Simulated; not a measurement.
Crystal: Te2Pd (Merenskyite).

```
CELL_PARAMETERS angstrom
4.03650 0.00000 0.00000
-2.01825 3.49571 0.00000
0.00000 0.00000 5.12620
ATOMIC_POSITIONS crystal
Te 0.66667 0.33333 0.75000
Te 0.33333 0.66667 0.25000
Pd 0.00000 0.00000 0.00000
```

| Quantity | Value |
| --- | --- |
| Program | unnamed code |
| Task | relaxation of cell and atoms |
| Functional | BLYP |
| Potentials or basis | built-in PAW |
| Cutoff | 420 eV (not typed: the program's choice for these potentials) |
| k mesh | 8 × 8 × 5 |
| Occupations | fermi-dirac, width 0.05 eV |
| Spin | no spin polarisation |

At the start: volume 24.11 Å³/atom.

Problem. Where does the relaxation end?

Solution. It ends after 10 steps and the volume is 28.34 Å³/atom (+17.6 %); space group P-3m1 (No. 164, to 0.05 Å).

The path:
| step | energy change (eV) | largest force (eV/Å) | volume (Å³) |
| --- | --- | --- | --- |
| 1 | 0.0000 | 1.2607 | 72.33 |
| 2 | -0.3291 | 0.6231 | 82.96 |
| 3 | -0.4068 | 0.0864 | 84.69 |
| 4 | -0.4172 | 0.0146 | 83.93 |
| 5 | -0.4197 | 0.0353 | 84.48 |
| 6 | -0.4199 | 0.0011 | 84.60 |
| 7 | -0.4236 | 0.0004 | 84.60 |
| 8 | -0.4237 | 0.0026 | 84.84 |
| 9 | -0.4237 | 0.0002 | 85.03 |
| 10 | -0.4238 | 0.0002 | 85.03 |

Final structure:
```
CELL_PARAMETERS angstrom
4.18172 0.00000 0.00000
-2.09086 3.62147 0.00000
0.00000 0.00000 5.61484
ATOMIC_POSITIONS crystal
Te 0.66667 0.33333 0.75224
Te 0.33333 0.66667 0.24776
Pd 0.00000 0.00000 0.00000
```

Caveat: the volume moved by over 15 %; the plane-wave basis is chosen anew once the cell has moved, so the energies of steps on either side of that aren't comparable; the volume moved by +18 % from the deposited cell, more than functionals usually miss; the PAW data sets come from PBE, with cores solved anew for the run's functional, which leaves a small shift of forces and pressure.

Time and hardware: the BLYP cell relaxation behind this (3 atoms in its input) took 67 s of wall time on 2 threads of Intel Xeon at 2.5 GHz (Skylake/Cascade Lake), with a peak memory of 0.45 GiB. Launch command: `dft run input.yaml --threads 2 --pin off --max-ram 5632MiB --backend cpu --events-out ev --progress --plain --runs-dir out`. The host was shared, and the program was a development build.
